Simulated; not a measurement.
# ZnPt (P4/mmm): reference runs

Reference runs on ZnPt: the cell as given and a disturbed copy.

All numbers are computed with an electronic-structure code; they aren't measurements. Logs are shortened: lines on timing, memory, paths and dates and some standing lists are left out, and cuts for length are marked.

## (1) The structure

It takes space group P4/mmm (No. 123, tetragonal). Conventional cell: a = 2.864 Å, b = 2.864 Å, c = 3.510 Å, α = 90.00°, β = 90.00°, γ = 90.00°. Pt (site symmetry 4/mmm) has 8 Zn at 2.68 Å and 4 Pt at 2.86 Å as nearest neighbours. Around Zn (site symmetry 4/mmm) lie 8 Pt at 2.68 Å and 4 Zn at 2.86 Å.

## (2) Single point, PBEsol

input.yaml

```yaml
crystal:
  lattice:
    - [2.864, 0.0, 0.0]
    - [0.0, 2.864, 0.0]
    - [0.0, 0.0, 3.51]
  atoms:
    - { symbol: Pt, position: [0.0, 0.0, 0.0] }
    - { symbol: Zn, position: [0.5, 0.5, 0.5] }
hamiltonian:
  xc: pbesol
  pseudopotentials: { kind: paw }
kpoints:
  mp_grid: { grid: [9, 9, 8] }
scf:
  occupations: { method: fermi_dirac, width: 0.05 }
output:
  forces: true
  stress: true
  eigenvalues: true
  write_density: true
  write_potential: true
  elf: true
  volumetric_format: npy
```

Potentials or basis: built-in PAW.

On the command line:

```
$ dft run input.yaml --threads 2 --pin off --max-ram 5632MiB --backend cpu --events-out ev --progress --plain --runs-dir out
```

Log:

```text
Warning: RAYON_NUM_THREADS=2 ignored (pool sized by the plan → 2); use --threads N
Engine: dft, x86_64-unknown-linux-gnu
Pseudopotentials: kind: paw
Pseudopotential: Pt, paw, valence charge 18, recommended cutoff 420 eV (normal), Pt.paw
Pseudopotential: Zn, paw, valence charge 12, recommended cutoff 420 eV (normal), Zn.paw
Functional definition: PBEsol
  exchange = pbesol_x
  correlation = pbesol_c
Crystal: 2 atoms, lattice volume = 28.791 Å³
Basis set: ecut = 420 eV, 559 PW (Γ), exchange–correlation on 40×40×48 points (8 copies of the dense FFT grid, shifted against one another)
Bands: 19, of which v1, the nominal top of the filled ones, is band 15 counted from 1 (14 counted from 0)
Symmetry: 16 space group operations
Space group: P4/mmm (ITA 123), of the structure as read, at distance tolerance 3.1e-5 Å
k-points: 75 of 648
Non-local potential: Pt, projectors of the file, l = 0: 3, l = 1: 2, l = 2: 2, l = 3: 1
Non-local potential: Zn, projectors of the file, l = 0: 2, l = 1: 2, l = 2: 3, l = 3: 1
PAW form: soft (Blöchl's): semilocal exchange-correlation on the pseudo side does not see the compensation charge
PAW frozen core: Pt, regenerated for the run's functional, and the local potential with it (the file was generated under x = pbe(κ = 0.804, μ = 0.2195149727645171), c = pbe(β = 0.06672455060314922))
PAW frozen core: Zn, regenerated for the run's functional, and the local potential with it (the file was generated under x = pbe(κ = 0.804, μ = 0.2195149727645171), c = pbe(β = 0.06672455060314922))
PAW one-centre angular grid: Pt, 590 points (default); XC on 64 Gauss nodes
PAW one-centre angular grid: Zn, 590 points (default); XC on 64 Gauss nodes
Initial density: superposition of atomic densities (neutral atoms: chi_scale 0, normalization atom), corrected by the library's trained network
Initial wavefunctions: pseudopotential atomic-orbital guess
Functional: x = pbesol(κ = 0.804, μ = 0.12345679012345678), c = pbesol(β = 0.046)
SCF iter   1: F=—  HF=-15665.853876 eV  |F-HF|=—  |Δ(HF+E_count)|=         —  Δρ=8.63e-3  dr2=2.26e-2  ethr=1.77e-3  ⟨swp⟩=5.3  Hψ=6170  notcnv=0
preconditioner: auto → none  [metal: Δε(μ)=0.087 eV  Ē_g=11.619 eV  σ=0.050 eV  W_gap=0.40  n_scr=6 (ndim 8)  ℏωp=32.5 eV  f_vac=0.000  D(μ)=0.50/eV (n_scr^D=0)  sad-step TF]
SCF iter   2: F=—  HF=-15665.851467 eV  |F-HF|=—  |Δ(HF+E_count)|=   2.41e-3  Δρ=4.91e-3  dr2=1.01e-2  ethr=7.52e-5  ⟨swp⟩=2.5  Hψ=2678  notcnv=0
SCF iter   3: F=—  HF=-15665.849630 eV  |F-HF|=—  |Δ(HF+E_count)|=   1.84e-3  Δρ=2.54e-3  dr2=1.14e-3  ethr=3.36e-5  ⟨swp⟩=2.3  Hψ=2299  notcnv=0
SCF iter   4: F=—  HF=-15665.849060 eV  |F-HF|=—  |Δ(HF+E_count)|=   5.70e-4  Δρ=3.28e-4  dr2=1.58e-5  ethr=3.79e-6  ⟨swp⟩=2.0  Hψ=2191  notcnv=0
SCF iter   5: F=—  HF=-15665.849045 eV  |F-HF|=—  |Δ(HF+E_count)|=   1.46e-5  Δρ=6.66e-5  dr2=5.50e-7  ethr=5.26e-8  ⟨swp⟩=2.4  Hψ=2267  notcnv=0  defer=2
SCF iter   6: F=-15665.849045 eV  HF=-15665.849045 eV  |F-HF|=7.99e-9  |Δ(HF+E_count)|=   1.65e-7  Δρ=1.01e-5  dr2=1.51e-8  ethr=3.33e-10  ⟨swp⟩=8.1  Hψ=9430  notcnv=0
SCF 1 converged in 6 iterations: F = -15665.849045 eV  dr2 = 1.51e-8
SCF converged after 6 iterations
Free energy (F): -15665.849045 eV
Harris-Foulkes:  -15665.849045 eV  (|F-HF|=7.99e-9)
Internal energy: -15665.845474 eV  (E = F + TS)
E sigma→0 (E₀):  -15665.847260 eV
Entropy (-TS):   -0.003571 eV (-1.786 meV/atom)
Fermi energy:    17.768819 eV
--- Per-component energies (eV) ---
  E_band       = -91.624617
  E_kinetic    = 770.552575
  E_local      = -3006.717586  (includes V_loc(G=0)·N_el)
  E_nonlocal   = 816.846058
  E_hartree    = 1184.691258
  E_xc         = -397.076732
  E_vxc        = -356.321412  (∫ρ·V_xc dr)
  E_paw        = -11106.166131  (= ΣΔE_a)
  E_vpaw       = -685.362242  (= ΣTr[D̂ρ^β])
  E_aug_tail   = -0.000162  (compensation charges beyond the density's cutoff)
  E_ewald      = -3929.059090
  E_core_change = 1.084336  (= ΣΔE_core)
  E_smearing   = -0.003571  (= −TS)
  E_closure    = 0.000000  (closes the sum)
  Σ components = -15665.849045   (vs F -15665.849045, Δ=0.00e0)
--- Forces (eV/Å), atoms counted from 1 ---
  atom   1  Pt    -0.00000000     0.00000000     0.00000000
  atom   2  Zn     0.00000000    -0.00000000    -0.00000000
  max |Σ_I F_I| component: 3.89e-29 eV/Å
--- Stress (GPa, compression-positive) ---
       -5.583263      -0.000000      -0.000000
       -0.000000      -5.583263      -0.000000
       -0.000000      -0.000000      -6.218011
  P = ⅓ Tr σ = -5.7948 GPa (-57.948 kbar)
--- Band table (eV; the first three rows and the last of 75) ---
  k-point 0: bands = ["-80.5170", "-34.7157", "-34.6326", "-34.6326", "7.3504", "10.0698", "10.1237", "10.8748", "10.8748", "11.1056", "13.1840", "13.7945", "16.2599", "16.2599", "16.8337", "20.1678", "26.0831", "26.0831", "26.6099"]
  k-point 1: bands = ["-80.5169", "-34.7182", "-34.6325", "-34.6325", "7.5790", "10.1241", "10.1641", "10.8897", "10.8897", "11.1123", "13.1383", "13.7108", "16.1133", "16.1133", "16.8233", "19.1046", "26.5256", "26.5256", "28.0631"]
  k-point 2: bands = ["-80.5169", "-34.7240", "-34.6322", "-34.6322", "8.2413", "10.2559", "10.2674", "10.9276", "10.9276", "11.1286", "13.0219", "13.3657", "15.7822", "15.7822", "16.7980", "17.3508", "27.7399", "27.7399", "30.9673"]
  k-point 74: bands = ["-80.5033", "-34.7874", "-34.7872", "-34.6989", "10.4274", "10.5791", "10.6080", "11.1787", "11.3066", "12.2182", "12.5768", "12.8009", "16.4452", "17.6211", "20.5911", "21.4740", "22.3717", "23.3030", "24.8019"]
```

Run time: 2.1 s. Hardware: 2 threads of Intel Xeon Platinum 8259CL at 2.50GHz (Skylake/Cascade Lake), shared host; peak memory 0.39 GiB.

What came out:

```yaml
Free_energy: -15665.8490 eV
Pressure: -5.8 GPa
Band_gap_on_the_k_mesh: none (metal or under the smearing width)
```

Levels at points of the mesh, in eV from the Fermi level:
```tsv
k point	band 13	band 14	band 15	band 16	band 17	band 18
(0.00, 0.00, 0.00)	-1.51	-1.51	-0.94	2.40	8.31	8.31
(0.00, 0.00, -0.50)	-2.41	-2.41	-1.92	-1.01	12.29	13.64
```

Caveat: the PAW data sets come from PBE, with cores solved anew for the run's functional, which leaves a small shift of forces and pressure. Spin-orbit coupling is left out, which matters for the levels of Pt.

## (3) Single point, PBEsol (atoms moved at random, drawn with an rms of 0.05 Å)

input.yaml

```yaml
crystal:
  lattice:
    - [2.864, 0.0, 0.0]
    - [0.0, 2.864, 0.0]
    - [0.0, 0.0, 3.51]
  atoms:
    - { symbol: Pt, position: [-0.016643, 0.0075, -0.006327] }
    - { symbol: Zn, position: [0.481718, 0.486185, 0.498094] }
hamiltonian:
  xc: pbesol
  pseudopotentials: { kind: paw }
kpoints:
  mp_grid: { grid: [9, 9, 8] }
scf:
  occupations: { method: fermi_dirac, width: 0.05 }
output:
  forces: true
  stress: true
  eigenvalues: true
```

Potentials or basis: built-in PAW.

On the command line:

```
$ dft run input.yaml --threads 2 --pin off --max-ram 5632MiB --backend cpu --events-out ev --progress --plain --runs-dir out
```

Run time: 7.6 s. Hardware: 2 threads of Intel Xeon Platinum 8259CL at 2.50GHz (Skylake/Cascade Lake), shared host; peak memory 0.51 GiB.

Results (log left out):

```yaml
Free_energy: -15665.8410 eV
Pressure: -5.6 GPa
Largest_force: 0.259 eV/Å
Band_gap_on_the_k_mesh: none (metal or under the smearing width)
```

Forces in eV/Å, atoms in the order of the input:
```
Pt  -0.019 -0.238  0.101
Zn   0.019  0.238 -0.101
```

Stress tensor (GPa, compression positive):
```
-5.35  0.02 -0.01
 0.02 -5.48 -0.14
-0.01 -0.14 -5.87
```

Levels at points of the mesh, in eV from the Fermi level:
```csv
k point,band 11,band 12,band 13,band 14,band 15,band 16,band 17,band 18,band 19
"(0.00, 0.00, 0.00)",-4.59,-3.98,-1.52,-1.51,-0.94,2.40,8.32,8.32,8.86
"(0.00, 0.00, -0.50)",-5.92,-4.92,-2.42,-2.40,-1.92,-1.00,12.21,13.48,13.64
```

Caveat: the PAW data sets come from PBE, with cores solved anew for the run's functional, which leaves a small shift of forces and pressure.
